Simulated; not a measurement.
# Li2Zn2W2O9, one structure, two calculations

Cell: a Materials Project structure (computed, not necessarily an observed phase).

```cif
data_Li2Zn2W2O9
_symmetry_space_group_name_H-M 'P-3c1'
_symmetry_Int_Tables_number 165
_cell_length_a 5.2240
_cell_length_b 5.2240
_cell_length_c 14.4222
_cell_angle_alpha 90.000
_cell_angle_beta 90.000
_cell_angle_gamma 120.000
loop_
_atom_site_label
_atom_site_type_symbol
_atom_site_symmetry_multiplicity
_atom_site_Wyckoff_symbol
_atom_site_fract_x
_atom_site_fract_y
_atom_site_fract_z
Li Li 4 d 0.3333 0.6667 0.5186
Zn Zn 4 d 0.3333 0.6667 0.8071
W W 4 c 0.0000 0.0000 0.6412
O13 O 6 f 0.2817 0.0000 0.7500
O19 O 12 g 0.3308 0.3053 0.5880
```

One atom of each set is listed.

First run. The numbers come from a DFT calculation (PBE, plane waves and PAW, scalar-relativistic, 420 eV cutoff, Γ-centred 5×5×2 k-points, Fermi–Dirac smearing 0.02 eV).

```json
{"site": "Zn", "V_zz (10²¹ V/m²)": "2.18", "η": "0.00"}
{"site": "W", "V_zz (10²¹ V/m²)": "20.9", "η": "0.00"}
{"site": "O13", "V_zz (10²¹ V/m²)": "-4.99", "η": "0.11"}
{"site": "O19", "V_zz (10²¹ V/m²)": "1.70", "η": "0.88"}
```

Second run. The same atoms and settings, except that the functional is r2SCAN and the cutoff is 500 eV.

Problem. What does the second run give?

Solution. 

```tsv
site	V_zz	η	change of V_zz
Zn	2.22	0.00	+0.04
W	20.9	0.00	-0.08
O13	-4.93	0.12	+0.06
O19	1.68	0.83	-0.02
```

The largest change of V_zz is on W, by 0.08. The whole tensor moves most on O19, by 0.33 along its most changed direction. In per cent, |V_zz| changes by +2 on Zn, 0 on W, -1 on O (all sites that start above 0.5). Sites with |V_zz| of 0.02 or less aren't listed.

Without spin–orbit coupling the gradients at and beside W can be off by some per cent, at some sites by more.
For the first run: At this cell the PBE pressure is -5 GPa, so with PBE the cell would shrink if it were relaxed. The entry's cell may itself be off. The largest force is 1.1 eV/Å, so the atoms aren't at the calculated equilibrium and relaxing them would move these values.
For the second run: At this cell the r2SCAN pressure is -11 GPa, so with r2SCAN the cell would shrink if it were relaxed. The entry's cell may itself be off. The largest force is 1.6 eV/Å, so the atoms aren't at the calculated equilibrium and relaxing them would move these values. With these PAW files V_zz is typically within 2 to 3 % of all-electron values, but misses above 10 % occur on Zn.

Cost: of two timed runs behind this (inputs of 30 atoms), the shorter took 52 s of wall time and the longer 1.9 min, on one thread of Arm Neoverse V1. Launch command: `dft run input.yaml --threads 1 --pin off --max-ram 2560MiB --backend cpu --events-out ev --progress --plain --runs-dir out`. The hosts were shared, and the program was a development build.
